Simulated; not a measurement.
A plane-wave DFT run (scalar-relativistic PAW potentials unless the input names others): input and command.

```yaml
crystal:
  lattice:
    - [3.3283612688, -0.0008494639, 0.0]
    - [-1.664902702, 2.8320795428, 0.0]
    - [0.0, 0.0, 12.7580391608]
  atoms:
    - { symbol: W, position: [0.6661849142, 0.3323220144, 0.2499942481] }
    - { symbol: W, position: [0.3338150858, 0.6676779856, 0.7500057519] }
    - { symbol: Se, position: [0.3316399883, 0.6631156825, 0.3814197012] }
    - { symbol: Se, position: [0.6683593375, 0.3368829343, 0.8814309514] }
    - { symbol: Se, position: [0.3316406625, 0.6631170657, 0.1185690486] }
    - { symbol: Se, position: [0.6683600117, 0.3368843175, 0.6185802988] }
basis:
  ecutwfc: 420
kpoints:
  mp_grid: { grid: [12, 12, 2] }
hamiltonian:
  xc: pbe
  dispersion: d3bj
scf:
  occupations: { method: gaussian, width: 5.0 }
  max_iter: 50
output:
  forces: true
  eigenvalues: true
  stress: true
```

```bash
dft run input.yaml --threads 1 --pin off --max-ram 2560MiB --backend cpu --events-out ev --progress --plain --runs-dir out
```

Abridged log:
```
Warning: the atoms were moved onto the symmetric positions of the space group found under crystal.symmetry.tolerance 1.0e-5 (fractional; ...
band count auto-derived: 100 (N_el = 92.0; filled up to band 46; 56 by the electrons, moments and atoms)
Pseudopotentials: kind: paw
Pseudopotential: W, paw, valence charge 14, recommended cutoff 420 eV (normal)
Pseudopotential: Se, paw, valence charge 16, recommended cutoff 420 eV (normal)
Functional definition: PBE
Crystal: 6 atoms, lattice volume = 120.242 Å³
Basis set: ecut = 420 eV, 2379 PW (Γ), exchange–correlation on 48×48×180 points (8 copies of the dense FFT grid, shifted against one another)
Bands: 100, of which v1, the nominal top of the filled ones, is band 46 counted from 1 (45 counted from 0)
Symmetry: 4 space group operations
Space group: P21/m (ITA 11), of the structure as read, at distance tolerance 4.9e-5 Å
k-points: 148 of 288
Initial density: superposition of atomic densities (neutral atoms: chi_scale 0, normalization atom), corrected by the library's trained network
Initial wavefunctions: pseudopotential atomic-orbital guess
Functional: x = pbe(κ = 0.804, μ = 0.21951497), c = pbe(β = 0.06672455)
SCF iter   1: F=—  HF=-42671.565773 eV  |F-HF|=—  |Δ(HF+E_count)|=         —  Δρ=3.29e-2  dr2=2.16e0  ethr=1.77e-3  ⟨swp⟩=8.9  Hψ=76720  notcnv=0
SCF iter   2: F=—  HF=-42671.135412 eV  |F-HF|=—  |Δ(HF+E_count)|=   4.30e-1  Δρ=8.64e-3  dr2=6.63e-2  ethr=1.77e-3  ⟨swp⟩=2.1  Hψ=20016  notcnv=0
SCF iter   3: F=—  HF=-42671.129914 eV  |F-HF|=—  |Δ(HF+E_count)|=   5.50e-3  Δρ=3.08e-3  dr2=1.89e-2  ethr=7.21e-5  ⟨swp⟩=2.0  Hψ=22673  notcnv=0
SCF iter   4: F=—  HF=-42671.123618 eV  |F-HF|=—  |Δ(HF+E_count)|=   6.30e-3  Δρ=8.05e-4  dr2=1.24e-3  ethr=2.06e-5  ⟨swp⟩=2.1  Hψ=21568  notcnv=0
SCF iter   5: F=—  HF=-42671.123442 eV  |F-HF|=—  |Δ(HF+E_count)|=   1.75e-4  Δρ=1.35e-4  dr2=2.73e-5  ethr=1.34e-6  ⟨swp⟩=1.7  Hψ=20299  notcnv=0
SCF iter   6: F=—  HF=-42671.123465 eV  |F-HF|=—  |Δ(HF+E_count)|=   2.24e-5  Δρ=1.84e-5  dr2=7.96e-7  ethr=2.96e-8  ⟨swp⟩=2.0  Hψ=19257  notcnv=0
SCF iter   7: F=-42671.123465 eV  HF=-42671.123465 eV  |F-HF|=2.41e-8  |Δ(HF+E_count)|=   1.07e-7  Δρ=5.98e-6  dr2=4.79e-8  ethr=1.09e-10  ⟨swp⟩=8.2  Hψ=67350  notcnv=0
SCF 1 converged in 7 iterations: F = -42671.123465 eV  dr2 = 4.79e-8
SCF converged after 7 iterations
Free energy (F): -42671.123465 eV
Harris-Foulkes:  -42671.123465 eV  (|F-HF|=2.41e-8)
Internal energy: -42628.311595 eV  (E = F + TS)
E sigma→0 (E₀):  -42649.717530 eV
Entropy (-TS):   -42.811870 eV (-7135.312 meV/atom)
Fermi energy:    13.716304 eV
  E_disp       = -2.825565  (pairwise vdW)
--- Forces (eV/Å), atoms counted from 1 ---
  atom   1  W     -0.00418750     0.14394986     0.00000000
  atom   2  W      0.00418750    -0.14394986     0.00000000
  atom   3  Se     0.00212840    -0.07323019     3.32574985
  atom   4  Se    -0.00212840     0.07323019     3.32574985
  atom   5  Se     0.00212840    -0.07323019    -3.32574985
  atom   6  Se    -0.00212840     0.07323019    -3.32574985
--- Stress (GPa, compression-positive) ---
       27.078324       0.011202       0.000000
        0.011202      27.801039       0.000000
        0.000000       0.000000      32.302287
  P = ⅓ Tr σ = 29.0605 GPa (290.605 kbar)
```

Task: What should be changed?

Result: The fault is a smearing of electronvolts (scf.occupations: {"method": "gaussian", "width": 0.02} → {"method": "gaussian", "width": 5.0}, the first being the value of the sound run). Setting it back cures it. The run converged all the same, with an energy at zero smearing 380 meV/atom above the reference's, pressure 29.06 GPa, largest force 3.327 eV/Å, gap on the mesh 0.86 eV, so convergence alone doesn't show that an input is right. A reference run on usual settings, whose relaxation ended at this geometry, converged, and the end of its own relaxation has pressure -0.90 GPa, largest force 0.000 eV/Å, gap on the mesh 0.88 eV (its cell was held, or driven to that pressure on purpose).

Time: 46 s on 1 thread of Intel(R) Xeon(R) 6975P-C (Granite Rapids) (shared host), peak memory 1.4 GiB.